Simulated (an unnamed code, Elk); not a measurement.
CuI: Fourier components of the all-electron density

```yaml
crystal:
  lattice:
    - [4.31000, 0.00000, 0.00000]
    - [-2.15500, 3.73257, 0.00000]
    - [0.00000, 0.00000, 7.09000]
  atoms:
    - { symbol: Cu, position: [0.33333, 0.66667, 0.00000] }
    - { symbol: Cu, position: [0.66667, 0.33333, 0.50000] }
    - { symbol: I, position: [0.33333, 0.66667, 0.38500] }
    - { symbol: I, position: [0.66667, 0.33333, 0.88500] }
```

Atoms are numbered in the order listed.

The cell is COD entry 9008867, as deposited and not checked against the literature; nothing was relaxed.

No spin–orbit coupling, which matters for the heavy atoms here.

Level of theory: Elk 11.2.3 with local patches, DFT, PBE, all-electron APW+lo, Dirac cores, scalar-relativistic bands.

The runs use a Γ-centred 9×9×5 k mesh, Fermi–Dirac smearing of 0.0544 eV, R·Kmax = 8 on the mean sphere radius, lmax = 10, no spin polarisation; the unnamed code's LAPW agrees with Elk's plain run of this crystal within 0.15 eV in the gap (where the two part, Elk's levels and gaps are left out).

|F| is in electrons for the cell listed above (4 atoms), for atoms at rest (no thermal factor, no anomalous dispersion); h k l refer to that cell's reciprocal vectors, one member of each set of equal d and |F|.

Question: Which of the first 20 sets of reflections (by falling d) are absent or weaker than 0.005 e?

Answer: 0 0 1, 0 0 3, 1 1 -1, 1 1 -3, 0 0 5.

Question: List the first reflections with d and |F|.

Answer: 
```csv
h k l,count,d (Å),sin θ/λ (1/Å),F modulus (e)
0 0 1,2,7.0900,0.071,0.00
1 0 0,6,3.7326,0.134,72.74
0 0 2,2,3.5450,0.141,111.43
0 1 1,12,3.3028,0.151,54.59
0 1 2,12,2.5704,0.195,51.29
0 0 3,2,2.3633,0.212,0.00
1 -2 0,6,2.1550,0.232,124.92
1 1 -1,12,2.0619,0.242,0.00
0 1 -3,12,1.9967,0.250,94.03
2 0 0,6,1.8663,0.268,58.98
1 -2 -2,12,1.8414,0.272,91.14
0 2 1,12,1.8048,0.277,45.54
0 0 4,2,1.7725,0.282,37.31
2 0 -2,12,1.6514,0.303,43.43
0 1 4,12,1.6011,0.312,18.07
1 1 -3,12,1.5924,0.314,0.00
0 2 3,12,1.4647,0.341,82.18
0 0 5,2,1.4180,0.353,0.00
3 -1 0,12,1.4108,0.354,52.00
1 -3 1,24,1.3837,0.361,40.89
```

Question: What is F(000)?

Answer: The number of electrons in the cell, 164.

Wall-clock times with 4 atoms in the input: unnamed code, 6.3 min on one thread (processor not recorded). Time covers all that its run computed. Some hosts were shared, so the times are rough. The unnamed code was a development build.
